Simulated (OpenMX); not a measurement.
# Sb (Im-3m) in OpenMX: equation of state, part 2 of 2

OpenMX 3.8.5. The steps go on from the part before.

## (3) Single point, PBE, 26.74 Å³/atom (volume scaled by 1.02)

The input, Sb.dat:

```
System.CurrrentDirectory             ./
System.Name                          Sb
DATA.PATH                            ./DFT_DATA13
level.of.stdout                      1
level.of.fileout                     0
Species.Number                       1
<Definition.of.Atomic.Species
  Sb  Sb7.0-s3p2d2           Sb_PBE13
Definition.of.Atomic.Species>

Atoms.Number                         1
Atoms.SpeciesAndCoordinates.Unit     FRAC
<Atoms.SpeciesAndCoordinates
    1  Sb    0.0000000000    0.0000000000    0.0000000000   7.500  7.500
Atoms.SpeciesAndCoordinates>

Atoms.UnitVectors.Unit               Ang
<Atoms.UnitVectors
    -1.8837342335    1.8837342335    1.8837342335
     1.8837342335   -1.8837342335    1.8837342335
     1.8837342335    1.8837342335   -1.8837342335
Atoms.UnitVectors>

scf.XcType                           GGA-PBE
scf.SpinPolarization                 off
scf.ElectronicTemperature            580.226
scf.maxIter                          100
scf.EigenvalueSolver                 band
scf.Kgrid                            11 11 11
scf.Mixing.Type                      rmm-diisk
scf.Init.Mixing.Weight               0.05
scf.Min.Mixing.Weight                0.001
scf.Max.Mixing.Weight                0.3
scf.Mixing.History                   25
scf.Mixing.StartPulay                8
scf.criterion                        1.0e-8
MD.Type                              nomd
scf.Ngrid                            36 36 36
scf.energycutoff                     500.0
```

Potentials or basis: OpenMX 2013 PBE set, Sb7.0-s3p2d2, fixed grid of 36 × 36 × 36 points.

Command:

```sh
openmx Sb.dat -nt 1 > Sb.std
```

It converged, with:

| Item | Value |
| --- | --- |
| Free energy | -2357.9503 eV |
| Band gap on the k mesh | none (metal or under the smearing width) |

Caveat: the basis has few d functions beyond the semicore shells, which can make volumes several per cent too large; the basis of atomic orbitals isn't converged, which shifts pressures, moduli and gaps.

## (4) Single point, PBE, 25.16 Å³/atom (volume scaled by 0.96)

Edit Sb.dat of step 3 so:

```diff
@@ -18,5 +18,5 @@
 <Atoms.UnitVectors
-    -1.8837342335    1.8837342335    1.8837342335
-     1.8837342335   -1.8837342335    1.8837342335
-     1.8837342335    1.8837342335   -1.8837342335
+    -1.8460493956    1.8460493956    1.8460493956
+     1.8460493956   -1.8460493956    1.8460493956
+     1.8460493956    1.8460493956   -1.8460493956
 Atoms.UnitVectors>
```

Command:

```sh
openmx Sb.dat -nt 1 > Sb.std
```

It converged, with:

| Quantity | Value |
| --- | --- |
| Free energy | -2357.9039 eV |
| Band gap on the k mesh | none (metal or under the smearing width) |

Caveat: the basis has few d functions beyond the semicore shells, which can make volumes several per cent too large; the basis of atomic orbitals isn't converged, which shifts pressures, moduli and gaps.

## (5) Single point, PBE, 27.26 Å³/atom (volume scaled by 1.04)

Edit Sb.dat of step 4 so:

```diff
@@ -18,5 +18,5 @@
 <Atoms.UnitVectors
-    -1.8460493956    1.8460493956    1.8460493956
-     1.8460493956   -1.8460493956    1.8460493956
-     1.8460493956    1.8460493956   -1.8460493956
+    -1.8959666167    1.8959666167    1.8959666167
+     1.8959666167   -1.8959666167    1.8959666167
+     1.8959666167    1.8959666167   -1.8959666167
 Atoms.UnitVectors>
```

Command:

```sh
openmx Sb.dat -nt 1 > Sb.std
```

Results (log left out):

```
Free energy            : -2357.9563 eV
Band gap on the k mesh : none (metal or under the smearing width)
```

Caveat: the basis has few d functions beyond the semicore shells, which can make volumes several per cent too large; the basis of atomic orbitals isn't converged, which shifts pressures, moduli and gaps.

## (6) Single point, PBE, 24.64 Å³/atom (volume scaled by 0.94)

Edit Sb.dat of step 5 so:

```diff
@@ -18,5 +18,5 @@
 <Atoms.UnitVectors
-    -1.8959666167    1.8959666167    1.8959666167
-     1.8959666167   -1.8959666167    1.8959666167
-     1.8959666167    1.8959666167   -1.8959666167
+    -1.8331395369    1.8331395369    1.8331395369
+     1.8331395369   -1.8331395369    1.8331395369
+     1.8331395369    1.8331395369   -1.8331395369
 Atoms.UnitVectors>
```

Potentials or basis: OpenMX 2013 PBE set, Sb7.0-s3p2d2, fixed grid of 36 × 36 × 36 points.

Command:

```sh
openmx Sb.dat -nt 1 > Sb.std
```

Sb.out:

```text
Required cutoff energy (Ryd) for 3D-grids = 532.9495
      Used cutoff energy (Ryd) for 3D-grids = 532.9495, 532.9495, 532.9495
  Num. of grids of a-, b-, and c-axes = 36, 36, 36

  Num.Grid1.    36
  Num.Grid2.    36
  Num.Grid3.    36

  Cell_Volume =    166.281169978002 (Bohr^3)
  GridVol     =      0.003563982553 (Bohr^3)
  Cell vectors (bohr) of the grid cell (gtv)
    gtv_a = -0.096225872877,  0.096225872877,  0.096225872877
    gtv_b =  0.096225872877, -0.096225872877,  0.096225872877
    gtv_c =  0.096225872877,  0.096225872877, -0.096225872877
    |gtv_a| =  0.166668100826
    |gtv_b| =  0.166668100826
    |gtv_c| =  0.166668100826

***********************************************************

***********************************************************
                  SCF history at MD= 1
***********************************************************

   SCF=   1  NormRD=  1.000000000000  Uele= -13.655908074875
   SCF=   2  NormRD=  0.178953738801  Uele= -13.668738247386
   SCF=   3  NormRD=  0.168241278189  Uele= -13.680267119840
   SCF=   4  NormRD=  0.110434257684  Uele= -13.742776584882
   SCF=   5  NormRD=  0.073618517041  Uele= -13.781279338887
   SCF=   6  NormRD=  0.049770364730  Uele= -13.805063368075
   SCF=   7  NormRD=  0.034056427186  Uele= -13.819799644166
[... 137 lines left out ...]
  Decomposed Mulliken populations

    1   Sb          Up spin      Down spin     Sum           Diff
            multiple
  s           0    0.903860364  0.903860364   1.807720728   0.000000000
   sum over m      0.903860364  0.903860364   1.807720728   0.000000000
  s           1    0.054853692  0.054853692   0.109707384   0.000000000
   sum over m      0.054853692  0.054853692   0.109707384   0.000000000
  s           2    0.000240292  0.000240292   0.000480584   0.000000000
   sum over m      0.000240292  0.000240292   0.000480584   0.000000000
   sum over m+mul  0.958954348  0.958954348   1.917908696   0.000000000
  px          0    0.402829377  0.402829377   0.805658754   0.000000000
  py          0    0.402829434  0.402829434   0.805658867   0.000000000
  pz          0    0.402829397  0.402829397   0.805658795   0.000000000
   sum over m      1.208488208  1.208488208   2.416976417   0.000000000
  px          1   -0.008408475 -0.008408475  -0.016816951   0.000000000
  py          1   -0.008408463 -0.008408463  -0.016816925   0.000000000
  pz          1   -0.008408475 -0.008408475  -0.016816950   0.000000000
   sum over m     -0.025225413 -0.025225413  -0.050450827   0.000000000
   sum over m+mul  1.183262795  1.183262795   2.366525590   0.000000000
  d3z^2-r^2   0    1.000208706  1.000208706   2.000417413   0.000000000
  dx^2-y^2    0    1.000208716  1.000208716   2.000417431   0.000000000
  dxy         0    0.999691490  0.999691490   1.999382981   0.000000000
  dxz         0    0.999691490  0.999691490   1.999382981   0.000000000
  dyz         0    0.999691491  0.999691491   1.999382981   0.000000000
   sum over m      4.999491893  4.999491893   9.998983786   0.000000000
  d3z^2-r^2   1    0.054909651  0.054909651   0.109819303   0.000000000
  dx^2-y^2    1    0.054909608  0.054909608   0.109819216   0.000000000
  dxy         1    0.082823930  0.082823930   0.165647860   0.000000000
  dxz         1    0.082823816  0.082823816   0.165647631   0.000000000
  dyz         1    0.082823959  0.082823959   0.165647918   0.000000000
   sum over m      0.358290964  0.358290964   0.716581928   0.000000000
   sum over m+mul  5.357782857  5.357782857  10.715565714   0.000000000

***********************************************************
       xyz-coordinates (Ang) and forces (Hartree/Bohr)
***********************************************************

<coordinates.forces
  1
    1    Sb     0.00000   0.00000   0.00000   0.000000000000  0.000000000000 -0.000000000000
coordinates.forces>

***********************************************************
       Fractional coordinates of the final structure
***********************************************************

     1     Sb     0.00000000000000   0.00000000000000   0.00000000000000
```

Results:

* Free energy: -2357.8766 eV
* Band gap on the k mesh: none (metal or under the smearing width)

Caveat: the basis has few d functions beyond the semicore shells, which can make volumes several per cent too large; the basis of atomic orbitals isn't converged, which shifts pressures, moduli and gaps.

## (7) Single point, PBE, 27.79 Å³/atom (volume scaled by 1.06)

Edit Sb.dat of step 6 so:

```diff
@@ -18,5 +18,5 @@
 <Atoms.UnitVectors
-    -1.8331395369    1.8331395369    1.8331395369
-     1.8331395369   -1.8331395369    1.8331395369
-     1.8331395369    1.8331395369   -1.8331395369
+    -1.9080431628    1.9080431628    1.9080431628
+     1.9080431628   -1.9080431628    1.9080431628
+     1.9080431628    1.9080431628   -1.9080431628
 Atoms.UnitVectors>
```

Command:

```sh
openmx Sb.dat -nt 1 > Sb.std
```

Results (log left out):

| Item | Value |
| --- | --- |
| Free energy | -2357.9582 eV |
| Band gap on the k mesh | none (metal or under the smearing width) |

Caveat: the basis has few d functions beyond the semicore shells, which can make volumes several per cent too large; the basis of atomic orbitals isn't converged, which shifts pressures, moduli and gaps.

## (8) Equation of state, PBE

Potentials or basis: OpenMX 2013 PBE set, Sb7.0-s3p2d2, fixed grid of 36 × 36 × 36 points.

No new run: the results of the series are fitted here.

Results:

* Equilibrium volume: 27.83 Å³/atom (rough: see the caveat)
* Bulk modulus: 55 GPa (rough)

Energy against volume, from the lowest point:
| volume (Å³/atom) | energy (meV/atom) |
| --- | --- |
| 24.640 | 81.61 |
| 25.165 | 54.35 |
| 25.689 | 33.46 |
| 26.213 | 18.33 |
| 26.737 | 7.96 |
| 27.262 | 1.96 |
| 27.786 | 0.00 |

Caveat: the basis has few d functions beyond the semicore shells, which can make volumes several per cent too large; the minimum lies near or beyond the end of the volumes run; volumes in these bases differ from converged ones by about 1 %, for some elements by several; the basis of atomic orbitals isn't converged, which shifts pressures, moduli and gaps. The run has no spin-orbit coupling, so splittings on Sb are missing.
